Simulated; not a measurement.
## Cu3Pt: the effect of functional

Cu3Pt:

```
CELL_PARAMETERS angstrom
3.63426 0.00000 0.00000
0.00000 3.63426 0.00000
0.00000 0.00000 3.63426
ATOMIC_POSITIONS crystal
Pt 0.00000 0.00000 0.00000
Cu 0.50000 0.50000 0.00000
Cu 0.50000 0.00000 0.50000
Cu 0.00000 0.50000 0.50000
```

The cell isn't the ideal one: volume scaled by 0.94.

Alike in all runs:

* Program: an electronic-structure code
* Task: single point
* Potentials or basis: built-in PAW
* k mesh: 7 × 7 × 7
* Occupations: fermi-dirac, width 0.05 eV
* Spin: no spin polarisation

```csv
functional,cutoff,pressure (GPa)
LDA,420 eV (not typed: the program's choice for these potentials),?
PBEsol,420 eV (not typed: the program's choice for these potentials),6.0
r2SCAN,500 eV (not typed: the program's choice for these potentials),8.9
```

Task: What does the run with functional LDA give?

Result: Pressure -0.6 GPa.

Caveats: the PAW data sets come from PBE, with cores solved anew for the run's functional, which leaves a small shift of forces and pressure.

Runs at the PBE level aren't shown here.

Wall times with 4 atoms in the input: LDA single point, 2.5 s; PBEsol single point, 4.7 s; r2SCAN single point, 7.3 s. They ran on one thread of Intel Xeon at 2.3 GHz. Each time covers all that its run computed. The hosts were shared, and the program was a development build.
